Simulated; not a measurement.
# Barrier of one jump, O in CdS

All numbers below come from DFT PBE, scalar-relativistic, plane waves, PAW. Settings: 420 eV cutoff, 2×2×2 k-mesh, Gaussian smearing of 0.02 eV, no spin polarisation.

In a supercell of 12 host sites, interstitial O hops to an equivalent place, moving 3.42 Å between the relaxed ends. Climbing-image nudged elastic band at fixed cell with images 0 (start) to 6 (end), the path measured over all atoms, converged to 0.05 eV/Å; the order of the saddle wasn't checked, and the small cell leaves errors of about a tenth of an eV.

Start:

```
CELL_PARAMETERS angstrom
0.00000 0.00000 -6.83073
-6.29598 3.63498 0.00000
6.29598 3.63498 0.00000
ATOMIC_POSITIONS crystal
Cd 0.49924 0.00003 0.33600
Cd 0.49922 0.66402 0.66399
Cd 0.49920 0.33602 0.00000
Cd 0.00273 0.29421 0.29425
Cd 0.00269 0.99997 0.70575
Cd 0.00275 0.70573 0.00001
S 0.12378 0.99998 0.37941
S 0.12377 0.62057 0.62060
S 0.12376 0.37937 0.00000
S 0.61810 0.33129 0.33126
S 0.61808 0.00002 0.66873
S 0.61810 0.66875 0.99999
O 0.98966 0.99997 0.99999
```

Atom 13 jumps to (0.000, 0.000, -3.345) Å.

**Question.** Give the energy along the band and the structure at its top.

**Answer.**
| image | path (Å) | E − E(0) (eV) | O x (Å) | O y (Å) | O z (Å) | force on O (eV/Å) |
| --- | --- | --- | --- | --- | --- | --- |
| 0 | 0.00 | 0.000 | 0.000 | 0.000 | -6.760 | 0.01 |
| 1 | 0.53 | 0.146 | 0.000 | 0.000 | -6.262 | 0.50 |
| 2 | 1.06 | 0.617 | 0.001 | -0.001 | -5.774 | 0.92 |
| 3 | 1.59 | 0.975 | 0.002 | -0.002 | -5.259 | 0.01 |
| 4 | 2.27 | 0.580 | 0.001 | -0.001 | -4.652 | 0.76 |
| 5 | 2.95 | 0.120 | 0.000 | 0.000 | -4.028 | 0.31 |
| 6 | 3.62 | 0.000 | 0.000 | 0.000 | -3.345 | 0.01 |

Barrier 0.97 eV. Image 3:
```
CELL_PARAMETERS angstrom
0.00000 0.00000 -6.83073
-6.29598 3.63498 0.00000
6.29598 3.63498 0.00000
ATOMIC_POSITIONS crystal
Cd 0.49852 0.00008 0.30296
Cd 0.49854 0.69712 0.69704
Cd 0.49846 0.30298 0.00000
Cd 0.98909 0.29417 0.29421
Cd 0.98908 0.99996 0.70580
Cd 0.98911 0.70584 0.00000
S 0.12740 0.00000 0.35050
S 0.12742 0.64950 0.64950
S 0.12732 0.35048 0.00000
S 0.61875 0.35884 0.35876
S 0.61874 0.00009 0.64124
S 0.61873 0.64128 0.00000
O 0.76991 0.99961 0.99995
```

Cost: 1 run of about 9.9 core-minutes, on AMD EPYC (Zen 3) (shared hosts).